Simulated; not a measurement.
# ZrOs: strain energy, fitted

ZrOs, Pm-3m, a = 3.247 Å. The structure is a COD entry; whether it is the stable form wasn't checked. The program: PBEsol, PAW, 420 eV, Γ-centred 16×16×16 mesh on 2 atoms, Gaussian smearing 0.10 eV; no spin polarisation. Series: uniaxial strain along a, with b, c and atoms relaxed; x is the strain in per cent. y is the free energy over the unstrained cell, V0 = 17.121 Å³/atom.

| x (%) | y (meV/atom) |
| --- | --- |
| -3.0 | ? |
| -2.0 | 6.81 |
| -1.0 | 1.64 |
| 0.0 | 0.00 |
| 1.0 | 1.66 |
| 2.0 | 6.53 |
| 3.0 | 14.48 |

Question: Fit y = c2 x² + c3 x³ to the other rows, turn c2 into a modulus, and predict the missing energy.

Answer: Least squares on the rows shown. y = 1.6648 x² − 0.018397 x³. In eV per unit strain² c2 is 16.65; this is Young's modulus along the axis (E = ½ Y V0 ε²): 2 × 16.65 × 160.2 / (17.121) = 312 GPa. The unstrained cell keeps some stress along the strain, worth a slope of 0.08 meV/atom per %, which the form leaves out. At x = -3.0 the fit asked for gives 15.48 meV/atom. The run gave 15.83 meV/atom, so the fit is 0.35 meV/atom too low, 2.2 % of the span of the series, against an rms of 0.02 meV/atom on the fitted rows. The row lies outside the fitted range. With a term in x⁴ added, a fit to the same known rows predicts 15.43 meV/atom, no real gain.

Spin–orbit coupling is left out, which can shift energies with elements as heavy as these.

Wall-clock times with 2 atoms in the input, where recorded: PBEsol single point, 4.2 s; PBEsol cell relaxation (6 runs), 42 to 45 s each. They ran on one thread of Arm Neoverse V2. Launch command: `dft run input.yaml --threads 1 --pin off --max-ram 2560MiB --backend cpu --events-out ev --progress --plain --runs-dir out`. This isn't a like-for-like benchmark. The hosts were shared with other jobs. The program was a development build.
